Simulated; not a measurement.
The system is SiO2.

```
Si O
1.0
    -5.10850    3.97895    2.47825
     5.10850   -3.97895    2.47825
     5.10850    3.97895   -2.47825
Si O
4 8
Direct
  0.14340 0.89817 0.04157
  0.85660 0.10183 0.95843
  0.14340 0.60183 0.74523
  0.85660 0.39817 0.25477
  0.90569 0.90569 0.00000
  0.90569 0.40569 0.50000
  0.03390 0.70843 0.82547
  0.88296 0.20843 0.17453
  0.12464 0.73590 0.23008
  0.50582 0.89456 0.76992
  0.12464 0.39456 0.88874
  0.50582 0.23590 0.11126
```

| Property | Result |
| --- | --- |
| Program | unnamed code |
| Task | relaxation of cell and atoms |
| Functional | BLYP |
| Potentials or basis | built-in PAW |
| Cutoff | 420 eV (not typed: the program's choice for these potentials) |
| k mesh | 6 × 6 × 6 |
| Occupations | fermi-dirac, width 0.05 eV |
| Spin | no spin polarisation |

At the start: volume 16.79 Å³/atom.

**Question.** How do energy, volume and symmetry change on relaxing?

**Answer.** It ends after 16 steps and the volume is 18.89 Å³/atom (+12.5 %); space group Ima2 (No. 46, to 0.05 Å).

The path:
| step | energy change (eV) | largest force (eV/Å) | volume (Å³) |
| --- | --- | --- | --- |
| 1 | 0.0000 | 0.3991 | 201.50 |
| 2 | -0.0730 | 0.2120 | 205.89 |
| 3 | -0.1225 | 0.2468 | 213.83 |
| 4 | -0.1545 | 0.0671 | 218.41 |
| 5 | -0.1537 | 0.0791 | 219.95 |
| 6 | -0.1564 | 0.0116 | 219.38 |
| 7 | -0.2684 | 0.0081 | 219.38 |
| 8 | -0.2788 | 0.0156 | 224.17 |
| 9 | -0.2746 | 0.0061 | 225.70 |
| 10 | -0.3039 | 0.0067 | 225.70 |
| 11 | -0.3043 | 0.0044 | 226.46 |
| 12 | -0.3040 | 0.0160 | 226.60 |
| 13 | -0.3040 | 0.0002 | 226.60 |
| 14 | -0.3079 | 0.0008 | 226.60 |
| 15 | -0.3079 | 0.0017 | 226.70 |
| 16 | -0.3082 | 0.0017 | 226.70 |

Final structure:
```
Si O
1.0
    -4.94888    4.37735    2.61623
     4.94888   -4.37735    2.61623
     4.94888    4.37735   -2.61623
Si O
4 8
Direct
  0.15069 0.90875 0.06040
  0.84835 0.09029 0.93960
  0.15069 0.59029 0.74194
  0.84835 0.40875 0.25806
  0.95525 0.95525 0.00000
  0.95525 0.45525 0.50000
  0.08761 0.73411 0.85351
  0.88060 0.23411 0.14649
  0.05414 0.72228 0.22024
  0.50204 0.83390 0.77976
  0.05414 0.33390 0.83187
  0.50204 0.22228 0.16813
```

Caveat: the plane-wave basis is chosen anew once the cell has moved, so the energies of steps on either side of that aren't comparable; the pressure holds a Pulay correction of +0.5 GPa for the finite cutoff; the PAW data sets come from PBE, with cores solved anew for the run's functional, which leaves a small shift of forces and pressure.

Time and hardware: the BLYP cell relaxation behind this (12 atoms in its input) needed 3.1 min on 4 threads of Arm Neoverse V2, with a peak memory of 0.77 GiB. The command was `dft run input.yaml --threads 4 --pin off --max-ram 11264MiB --backend cpu --events-out ev --progress --plain --runs-dir out`. The host was shared with other jobs. The program was a development build.
